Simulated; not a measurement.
6 insulators and semiconductors (one withheld from the table), relaxed with r2SCAN and computed in a PAW code, in order of their electronic dielectric constant. (Simulation; spin polarisation is off.)

```tsv
solid	mean ε∞, r2SCAN	gap, r2SCAN (eV)	gap, HSE06 (eV)	gap, PBE0 (eV)	PBE0 − HSE06 (eV)
LiF (P6_3mc)	1.8	8.58	10.03	10.79	+0.76
Rb2S (Fm-3m)	3.0	2.36	2.92	3.61	+0.69
SiO2 (rutile sites, P4_2/mnm)	3.3	6.51	7.66	8.43	+0.77
KScO2 (R-3m)	3.6	4.18	5.36	6.11	+0.75
Zr3N4 (I-43d)	11.3	1.01	1.56	2.26	+0.70
```

**Question.** TiO2 (anatase sites, I4_1/amd) has a = 3.778 Å, c = 9.583 Å and an r2SCAN gap of 2.53 eV. Estimate its row.

**Answer.**

| solid | mean ε∞, r2SCAN | gap, r2SCAN (eV) | gap, HSE06 (eV) | gap, PBE0 (eV) | PBE0 − HSE06 (eV) |
| --- | --- | --- | --- | --- | --- |
| TiO2 (anatase sites, I4_1/amd) | 6.0 | 2.53 | 3.64 | 4.38 | +0.74 |

HSE06 opens the r2SCAN gap by 0.56 to 1.44 eV; the correlation with 1/ε∞ is 0.59, and six solids can't settle a trend.

The meshes of the hybrids are coarse, so their gaps aren't converged to the digits shown.

For a response run the program warns that the ground state's bands aren't all converged, so ε∞ carries an extra error.

Time and hardware: 45 timed runs behind this (inputs of 3 to 14 atoms) needed 2.2 s to 4.8 min of wall time each (median 20 s), on 2 threads of various AMD EPYC, Arm Neoverse and Intel Xeon processors, plus one NVIDIA H100 GPU for 13 of the runs. The hosts were shared with other jobs. The program was a development build.
